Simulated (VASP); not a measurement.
Crystal: PbI2.

```
CELL_PARAMETERS angstrom
4.55500 0.00000 0.00000
-2.27750 3.94475 0.00000
0.00000 0.00000 6.97700
ATOMIC_POSITIONS crystal
Pb 0.00000 0.00000 0.00000
I 0.66667 0.33333 0.73500
I 0.33333 0.66667 0.26500
```

Base run:

- Program: VASP 6.6.1
- Functional: PBEsol
- Potentials or basis: VASP PAW PBE potentials, release 64 (Pb_d, I)
- Cutoff: 520 eV
- k mesh: 8 × 8 × 4
- Occupations: gaussian, width 0.02 eV
- Spin: no spin polarisation

Its results: band gap on the k mesh 2.12 eV, direct; pressure 0.0 GPa; largest force 0.010 eV/Å.

**Question.** The run is repeated on the same cell with these changes: functional from PBEsol to PBE. What comes out?

**Answer.** Band gap on the k mesh 2.22 eV, direct; pressure 1.8 GPa; largest force 0.171 eV/Å.

PBE binds less tightly than PBEsol, so the same cell stands under more pressure.

Caveats: spin-orbit coupling is left out, which as a rule narrows the gap of such compounds by several tenths of an eV; this functional lacks dispersion, which binds the layers, so the pressure and a relaxed spacing across them are unreliable; the PAW data sets were made with another functional, which shifts forces and pressure a little (some runs).

Wall time of the runs with 3 atoms in the input: PBEsol band structure, 3.5 min; PBE band structure, 3.8 min. They ran on one MPI rank of Intel Xeon Platinum 8559C (Emerald Rapids). Launch command: `mpirun -np 1 vasp_std > vasp.out`. The times give a sense of scale, and aren't a controlled comparison. The hosts were shared with other jobs, which can slow a run.
